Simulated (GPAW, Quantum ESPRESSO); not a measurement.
This is a calculation of Fe for GPAW 26.7.0 (ASE script). This isn't the form of Fe at room conditions, which is bcc.

The input run.py:

```python
from ase import Atoms
from ase.dft.bandgap import bandgap
from ase.io import write
from ase.units import GPa
from gpaw import GPAW, PW, setup_paths

setup_paths.insert(0, '.')

atoms = Atoms(['Fe', 'Fe'],
              cell=[[2.4153734936, 0.0, 0.0],
                    [1.2012560615, 2.3586740141, 0.0],
                    [0.0072576999, -0.0001609533, 4.2730867543]],
              scaled_positions=[[0.13699537, 0.22948466, 0.2499991],
                                [0.86300463, 0.77051534, 0.7500009]],
              pbc=True)
atoms.set_initial_magnetic_moments([3.0, 3.0])

calc = GPAW(mode=PW(600),
            xc='PBEsol',
            kpts={'size': (12, 11, 6), 'gamma': True},
            occupations={'name': 'fermi-dirac', 'width': 0.05},
            nbands=19,
            convergence={'density': 1e-05, 'energy': 1e-05},
            maxiter=150,
            txt='gpaw.txt')
atoms.calc = calc
energy = atoms.get_potential_energy()
forces = atoms.get_forces()
stress = atoms.get_stress()
calc.write('gs.gpw')
write('result.traj', atoms)
print(f'Energy: {energy:.6f} eV')
print('Forces (eV/A):')
print(forces.round(4))
print('Stress (GPa):', (stress / GPa).round(3))
print('Moments:', calc.get_magnetic_moments().round(3))
print('Fermi level:', round(calc.get_fermi_level(), 4), 'eV')
print(f'Gap: {bandgap(calc)[0]:.4f} eV, direct: {bandgap(calc, direct=True)[0]:.4f} eV')
```

Potentials or basis: PAW data sets generated in the run's folder for this functional, pw.

Run with:

```bash
$ gpaw-setup -f PBEsol Fe
$ OMP_NUM_THREADS=1 python run.py
```

Task: What does the same run look like in Quantum ESPRESSO 7.5? Potentials or basis there: GBRV 1.5 PBEsol, cutoff 762 eV.

Result: As run (cutoffs and basis follow the program's own potentials, and thresholds, step limits or extra output files can differ):

The input pw.in:

```
&CONTROL
  calculation = 'scf'
  prefix = 'pwscf'
  outdir = './tmp'
  pseudo_dir = './pseudo'
  tprnfor = .true.
  tstress = .true.
  disk_io = 'low'
/
&SYSTEM
  ibrav = 0
  celldm(1) = 8
  nat = 2
  ntyp = 1
  ecutwfc = 56
  ecutrho = 448
  nbnd = 27
  occupations = 'smearing'
  smearing = 'fd'
  degauss = 0.00367493
  nspin = 2
  starting_magnetization(1) = 0.1875
/
&ELECTRONS
  conv_thr = 4d-10
  electron_maxstep = 120
  mixing_beta = 0.3
/
ATOMIC_SPECIES
Fe    55.8450 fe_pbesol_v1.5.uspp.F.UPF
CELL_PARAMETERS alat
  0.5705492989481   0.0000000000000   0.0000000000000
  0.2837556202227   0.5571559879901   0.0000000000000
  0.0017143831382  -0.0000380197070   1.0093704590491
ATOMIC_POSITIONS crystal
Fe     0.1369953700    0.2294846600    0.2499991000
Fe     0.8630046300    0.7705153400    0.7500009000
K_POINTS automatic
12 11 6 0 0 0
```

Contents of pp_density.in:

```
&INPUTPP
  prefix = 'pwscf'
  outdir = './tmp'
  filplot = 'density.dat'
  plot_num = 0
/
&PLOT
  nfile = 1
  filepp(1) = 'density.dat'
  iflag = 3
  output_format = 6
  fileout = 'density.cube'
/
```

File pp_potential.in:

```
&INPUTPP
  prefix = 'pwscf'
  outdir = './tmp'
  filplot = 'potential.dat'
  plot_num = 11
/
&PLOT
  nfile = 1
  filepp(1) = 'potential.dat'
  iflag = 3
  output_format = 6
  fileout = 'potential.cube'
/
```

pp_spin.in

```
&INPUTPP
  prefix = 'pwscf'
  outdir = './tmp'
  filplot = 'spin.dat'
  plot_num = 6
/
&PLOT
  nfile = 1
  filepp(1) = 'spin.dat'
  iflag = 3
  output_format = 6
  fileout = 'spin.cube'
/
```

Potentials or basis: GBRV 1.5 PBEsol.

The run is started by

```bash
$ OMP_NUM_THREADS=1 mpirun -n 2 pw.x -nk 2 -in pw.in > pw.out
$ OMP_NUM_THREADS=1 mpirun -n 1 pp.x -in pp_density.in > pp_density.out
$ OMP_NUM_THREADS=1 mpirun -n 1 pp.x -in pp_potential.in > pp_potential.out
$ OMP_NUM_THREADS=1 mpirun -n 1 pp.x -in pp_spin.in > pp_spin.out
```

Both were run:

|  | GPAW | Quantum ESPRESSO |
| --- | --- | --- |
| Pressure | -10.0 GPa | -10.4 GPa |
| Largest force | 0.085 eV/Å | 0.101 eV/Å |
| Net moment | 4.99 μB per cell | 5.14 μB per cell |

The potentials hold 16 and 32 valence electrons a cell.

The magnetic state is the one that the start led to; the real crystal's order can differ.

Pressure is positive in compression.

Wall time with 2 atoms in the input: PBEsol single point in Quantum ESPRESSO, 2.9 min on 2 MPI ranks, on Arm Neoverse V2. The hosts were shared with other jobs.
